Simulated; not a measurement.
# Pa under changes of volume

One of the cells (25.441 Å³/atom); the others are scaled copies at fixed shape and fractional positions:

```
Pa
1.0
    -1.97550    1.97550    1.62972
     1.97550   -1.97550    1.62972
     1.97550    1.97550   -1.62972
Pa
1
Direct
  0.00000 0.00000 0.00000
```

- Program: an electronic-structure code
- Functional: PBE
- Potentials or basis: all-electron LAPW, scalar-relativistic
- Cutoff: 219 eV (chosen from the basis error)
- Basis error allowed: 0.0005 eV/atom
- k mesh: 11 × 11 × 11
- Occupations: fermi-dirac, width 0.05 eV
- Spin: no spin polarisation

```tsv
volume (Å³/atom)	energy over the lowest point (meV/atom)	pressure (GPa)
23.944	7.07	3.3
24.443	?	?
24.942	0.00	-0.8
25.441	5.60	-2.6
25.939	16.65	-4.3
26.438	32.67	-5.8
```

Q: What does the run at 24.443 Å³/atom give?

A: Energy over the lowest point 0.33 meV/atom; pressure 1.1 GPa.

Worked out: A Birch-Murnaghan fit of order 3 (a polynomial in V^(-2/3)) to the other rows has its minimum at 24.72 Å³/atom with B0 = V·E''(V) = 98 GPa and B' = 3.3 at fixed shape and positions, which overstates the stiffness. It gives 0.30 meV/atom at 24.443 Å³/atom, against the run's 0.33, and -dE/dV = 1.1 GPa, against 1.1.

Energies are extrapolated to zero smearing.

Caveats: an open f shell can end in a state above the lowest.

Time and hardware: 6 timed runs behind this (PBE single point) needed 10 to 11 s of wall time each (median 11 s), on 2 threads of Arm Neoverse V2. Launch command: `dft run input.yaml --threads 2 --pin off --max-ram 5120MiB --backend cpu --events-out ev --progress --plain --runs-dir out`. The hosts were shared, and the program was a development build.
